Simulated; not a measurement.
All numbers below come from DFT PBE, scalar-relativistic, plane waves, PAW. All cells share a 420 eV cutoff and Γ-centred k meshes spaced about 0.3 Å⁻¹ or finer (0.25 for metals, 2π included). No spin polarisation in the final relaxations.

These are static total energies at zero pressure. All come from trial cells, and lower structures may exist.

Question: Which of these relaxed structures of CdF2 is the lowest in energy?
1.

```xyz
6
Lattice="1.7928 1.0351 8.4301 -1.7928 1.0351 8.4301 0.0000 -2.0701 8.4301" Properties=species:S:1:pos:R:3 pbc="T T T"
Cd    0.0000    0.0000    0.0000
Cd    0.0000    0.0000   12.6451
F     0.0000    0.0000    3.2429
F     0.0000    0.0000   22.0474
F     0.0000    0.0000    7.4654
F     0.0000    0.0000   17.8248
```

2.

```xyz
3
Lattice="0.0000 2.7406 2.7406 2.7406 0.0000 2.7406 2.7406 2.7406 0.0000" Properties=species:S:1:pos:R:3 pbc="T T T"
Cd    0.0000    0.0000    0.0000
F     4.1110    4.1110    4.1110
F     1.3703    1.3703    1.3703
```

Answer: 2. It has the fluorite type, space group Fm-3m (No. 225); the next, 1, with space group R-3m (No. 166), lies 60 meV/atom higher. Counting F atoms around Cd (those within 1.25 times the shortest such distance or 1.15 times the sum of covalent radii; the shortest distance is added where it is long for a bond), the lowest has Cd 8 from 2.4 Å and the next has Cd 6.

No dispersion correction is applied, so the spacing and binding between layers, chains or molecules are poorly described (R-3m), and this can change margins and order among such cells. With atoms moved at random, Fm-3m and R-3m came back. The Fm-3m cell has the structure into which a cell as deposited in COD relaxes. Some types were kept out of the candidates beforehand, so the set may lack a known form.

Time and hardware: 6 of the runs behind this (PBE cell relaxation; inputs of 3 to 6 atoms) needed 11 to 62 s of wall time each (median 15 s), on one thread of Intel Xeon at 2.5 GHz (Skylake/Cascade Lake). Launch command: `dft run input.yaml --threads 1 --pin off --max-ram 2560MiB --backend cpu --events-out ev --progress --plain --runs-dir out`. The hosts were shared, so the times are rough. The program was a development build.
